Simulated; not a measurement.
Bicrystals of relaxed bulk Cu (Fm-3m, 11.96 Å³/atom, gap on the mesh 0.00 eV): one grain is mirrored in the boundary plane and shifted (fractions of the plane's cell), where said the two species change places in it, close atoms are joined, tilt boundaries are opened by 0.15 Å, then atoms and the cell's height are relaxed. Energies are the mean of the cell's two boundaries over the bulk on a matched mesh; other shifts may lie lower.

Method: DFT PBE, scalar-relativistic, plane waves, PAW.

Cutoff 420 eV, Gaussian smearing of 0.10 eV, energies at zero smearing, symmetry of each start kept, no spin polarisation.

```
                                          start atoms k mesh boundary energy (mJ/m²) excess width (Å) gap on the mesh (eV)
Σ3 (211), mirror between planes, shift [0, 0.5]     24  14×6×2                      627              0.20                     0
Σ3 (211), mirror between planes, shift [0.5, 0]     22  14×6×2                      748              0.20                     0
```

Small energy differences in metals hang on the k mesh (about 10 mJ/m² or 1 to 2 meV/atom on the mesh of the relaxation).

Cost: 2 runs of about 45 core-minutes in all, on AMD EPYC 9R45 (Zen 5) (shared hosts).